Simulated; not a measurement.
SiRu:

```
Ru Si
1.0
     2.91612    0.00000    0.00000
     0.00000    2.91612    0.00000
     0.00000    0.00000    2.91612
Ru Si
1 1
Cartesian
  0.0000 0.0000 0.0000
  1.4581 1.4581 1.4581
```

The cell comes from a database or a generator and needn't be the stable form of this composition.

Base run:

```yaml
Program: an electronic-structure code
Functional: PBEsol
Potentials_or_basis: all-electron LAPW, scalar-relativistic
Cutoff: 250 eV
Density_cutoff: 999 eV
Basis_error_allowed: 0.001 eV/atom
k_mesh: 9 × 9 × 9
Occupations: fermi-dirac, width 0.05 eV
Spin: no spin polarisation
Hubbard_terms: Ru d U = 2 eV
```

Its results: band gap on the k mesh none (metal or under the smearing width); pressure -3.2 GPa.

Task: The run is repeated on the same cell with these changes: hubbard terms from Ru d U = 2 eV to none. What comes out?

Result: Band gap on the k mesh none (metal or under the smearing width); pressure -1.4 GPa.

Caveats: U is the effective U less J, on atomic orbitals that reach past the spheres (some runs); U without spin polarisation on a metal has little footing (some runs); the U is typed as a test and isn't derived for this compound (some runs).

Not every run made on this cell is shown here.

Cost: of two timed runs behind this (inputs of 2 atoms), the shorter needed 7.1 s of wall time and the longer 8.9 s, on one thread of Arm Neoverse V1. Launch command: `dft run input.yaml --threads 1 --pin off --max-ram 3072MiB --backend cpu --events-out ev --progress --plain --runs-dir out`. The hosts were shared, and the program was a development build.
